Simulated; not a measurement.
LaNbO₄

Level of theory: DFT, PBE, scalar-relativistic, no spin polarisation; plane waves to 420 eV with PAW datasets, 6×6×6 k-mesh, Gaussian smearing of 0.05 eV; PAW files: the program's generated set soft_2.

```xyz
12
Lattice="3.8375 -5.8699 -0.1322 3.8375 5.8699 -0.1322 -3.7022 0.0000 3.9725" Properties=species:S:1:pos:R:3 pbc="T T T"
La    1.0608   -1.4679    2.8472
La    2.9119    1.4679    0.8609
Nb    1.0608    4.4050    2.8472
Nb    2.9119   -4.4050    0.8609
O     2.5980    3.4054    2.4566
O    -0.4763    3.4054    3.2377
O     1.3748   -3.4054    1.2514
O     4.4490   -3.4054    0.4704
O     1.3155   -0.4687    0.5472
O     4.5083   -0.4687    1.1747
O     2.6572    0.4687    3.1609
O    -0.5356    0.4687    2.5334
```

The chain of runs began from a cell as deposited in COD, expanded in volume.

The run above is the reference. The same cell was run again with other input settings; several of them aren't fit for production, so the rows show the settings' effect and aren't properties of the material.

| keys changed | outcome | ΔE (meV/atom) | P (GPa) | gap on the mesh (eV) | cell moment (μB) | largest force component (eV/Å) | SCF iterations | rough core-seconds | new warnings |
| --- | --- | --- | --- | --- | --- | --- | --- | --- | --- |
| none (reference) | converged | 0.0 | 0.0 | 4.15 | – | 0.000 | – | – | – |
| kpoints.mp_grid.shift: [0.5, 0.5, 0.5]; scf.convergence.dr2_threshold: 1e-08 | converged | 0.0 | 0.0 | 4.18 | – | 0.000 | 8 | 40 | stress scf threshold loose |
| kpoints.mp_grid.shift: [0.5, 0.5, 0.5]; hamiltonian.xc: "pbe" → "r2scan"; hamiltonian.hubbard: {"sites": [{"species": "Nb", "l": "d", "u_eff": 1.0}], "double_counting": "fll"} | converged | – | -2.6 | 4.70 | – | 0.155 | 10 | 120 | cutoff below recommended |
| kpoints.mp_grid.shift: [0.5, 0.5, 0.5] | converged | 0.0 | 0.0 | 4.18 | – | 0.000 | 7 | 30 | – |
| hamiltonian.xc: "pbe" → "lda"; hamiltonian.dispersion: "d4"; scf.mixing.algorithm: "msr1"; scf.mixing.beta: 0.1; scf.mixing.ndim: 8 | converged | – | -11.8 | 4.09 | – | 0.219 | 10 | 70 | dispersion damping borrowed |
| hamiltonian.hubbard: {"sites": [{"species": "La", "l": "f", "u_eff": 1.0}], "double_counting": "fll"} | converged | – | 0.2 | 4.17 | – | 0.018 | 10 | 70 | – |
| crystal.symmetry: {"detect": false} | converged | 0.0 | 0.0 | 4.15 | – | 0.000 | 7 | 160 | – |
| scf.lower_state_search: "off" | converged | 0.0 | 0.0 | 4.15 | – | 0.000 | 7 | 40 | – |

ΔE is the energy with the smearing extrapolated to zero. It is left out where the change alters the Hamiltonian or the spin treatment. The varied runs start from atomic densities (corrected by the program's trained start where that serves), with the default search for lower states unless a row changes it.

**Question.** What happens with these changes: kpoints.mp_grid.shift: [0.5, 0.5, 0.5]; scf.mixing.algorithm: "msr1"; scf.mixing.beta: 0.7?

**Answer.** outcome converged, ΔE (meV/atom) 0.0, P (GPa) 0.0, gap on the mesh (eV) 4.18, largest force component (eV/Å) 0.000, SCF iterations 7, rough core-seconds 40.

The pair part of a dispersion correction pulls inward (a three-body part mostly pushes out), and in metals and ionic crystals with large ions it often overbinds.

1 further run (cut off, refused for memory, with changed atoms or starts, or in doubt) is left out.

Of the reference: Semilocal functionals underestimate band gaps, commonly by a third or more. For elements this heavy, spin–orbit coupling would shift levels and gaps; it isn't included here.

Hardware used for the timed runs behind this: 4 threads of Arm Neoverse V1. The hosts were shared with other jobs. The program was a development build.
